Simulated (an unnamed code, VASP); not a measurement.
## Two plane-wave programs on BP

```
B P
1.0
     2.19230    2.19230    0.00000
    -2.26150    2.26150    0.00000
     0.00000    0.00000    4.55041
B P
2 2
Cartesian
  0.0000 0.0000 0.0068
  -0.0346 2.2269 2.2820
  1.0961 1.0961 3.4060
  -1.1307 1.1307 1.1308
```

Change from the starting cell: uniaxial strain along a, b, c and atoms relaxed: -3.0 %.

Alike in both runs: functional PBEsol; k mesh 8 × 8 × 6; occupations gaussian, width 0.02 eV; no spin polarisation.

The unnamed code relaxed the structure, and its values are those at the end. VASP's run is a single point on that final structure, the one shown.

|  | VASP | unnamed code |
| --- | --- | --- |
| version | VASP 6.6.1 | unnamed code |
| potentials or method | VASP PAW PBE potentials, release 64 (B, P) | scalar-relativistic, plane waves, PAW |
| plane-wave cutoff (eV) | 520 | 420 |
| valence electrons in the cell | 16 | 16 |

The unnamed code gave:

* gap on the k mesh at the Fermi level (eV): 0.79
* least direct gap on the mesh (eV): 0.87
* pressure (GPa): 4.2

Problem. Which values does VASP return?

Solution. gap on the k mesh at the Fermi level (eV): 0.78; least direct gap on the mesh (eV): 0.86; pressure (GPa): 4.3.

Caveats: the PAW data sets were made with another functional, which shifts forces and pressure a little (VASP). A k mesh can miss the band edges.

How long it took:

- unnamed code: 26 s of wall time on 1 thread of an Intel Xeon 6975P-C (Granite Rapids), started by `dft run input.yaml --threads 1 --pin off --max-ram 2560MiB --backend cpu --events-out ev --progress --plain --runs-dir out`.

Each run was timed once on a shared host, so it is rough. The unnamed code's time covers its whole relaxation, of 7 steps. The unnamed code was a development build. These times show the scale of the cost.
